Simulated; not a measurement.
Runs of the program on BaO. Symmetry: Fm-3m, No. 225, cubic system. The conventional cell has a = 5.500 Å, b = 5.500 Å, c = 5.500 Å, α = 90.00°, β = 90.00°, γ = 90.00°. Ba (site symmetry m-3m) has 6 O at 2.75 Å as nearest neighbours. O (site symmetry m-3m) has 6 Ba at 2.75 Å as nearest neighbours.

```csv
task,level,spin,cell,k mesh,cutoff (eV),smearing,points for each segment of the path,gap on the mesh (eV),pressure (GPa)
band structure,r2SCAN,"SOC, no magnetisation",as given,6 × 6 × 6,500,fermi-dirac 0.05 eV,14,2.26,1.9
single point,PBE,off,as given,8 × 8 × 8,420,gaussian 0.028 eV,-,1.97,3.0
relaxation of cell and atoms,PBEsol+D4,off,relaxed,8 × 8 × 8,420,fermi-dirac 0.05 eV,-,(a),0.0
single point,PBE,off,as given,8 × 8 × 8,420,gaussian 0.027 eV,-,1.97,3.0
single point,PBE,off,as given,8 × 8 × 8,420,gaussian 0.021 eV,-,1.97,3.0
```

Alike in all rows: potentials or basis built-in PAW.

**Question.** Fill in the values left out.

**Answer.** (a) 1.79.

Caveats: spin-orbit coupling is left out, which moves the levels of the heavy elements (some runs); the PAW data sets come from PBE, with cores solved anew for the run's functional, which leaves a small shift of forces and pressure (some runs); the plane-wave basis is chosen anew once the cell has moved, so the energies of steps on either side of that aren't comparable (some runs).

A k mesh can miss the band edges, and rows without SOC leave out spin-orbit coupling on Ba.

Wall times with 2 atoms in the input: PBE single point (3 runs), 0.42 to 0.44 s each; PBEsol+D4 cell relaxation, 3 s; r2SCAN band structure with spin-orbit coupling, 9.8 s. They ran on 2 threads of Intel Xeon 6975P-C (Granite Rapids). The times give a sense of scale, and aren't a controlled comparison. The hosts were shared, and the program was a development build.
